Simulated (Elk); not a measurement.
Crystal: MgS.

```xyz
2
Lattice="0.0000 2.8331 2.8331 2.8331 0.0000 2.8331 2.8331 2.8331 0.0000" Properties=species:S:1:pos:R:3 pbc="T T T"
S     1.4166    1.4166    1.4166
Mg    0.0000    0.0000    0.0000
```

The cell comes from a database or a generator and needn't be the stable form of this composition.

Base run:

| Property | Result |
| --- | --- |
| Program | Elk 11.2.3 (patched build) |
| Functional | LDA |
| Potentials or basis | APW+lo |
| rgkmax | 8 |
| k mesh | 8 × 8 × 8 |
| Occupations | fermi-dirac, width 0.05 eV |
| Spin | no spin polarisation |

Its results: band gap on the k mesh 3.17 eV, direct.

Q: The run is repeated on the same cell with these changes: functional from LDA to PBEsol. What comes out?

A: Band gap on the k mesh 3.29 eV, direct.

Not every run made on this cell is shown here.

Wall time of the runs with 2 atoms in the input: PBEsol band structure, 44 s; LDA band structure, 44 s. They ran on 2 threads of Intel Xeon at 2.5 GHz (Skylake/Cascade Lake). This isn't a like-for-like benchmark. The hosts were shared with other jobs.
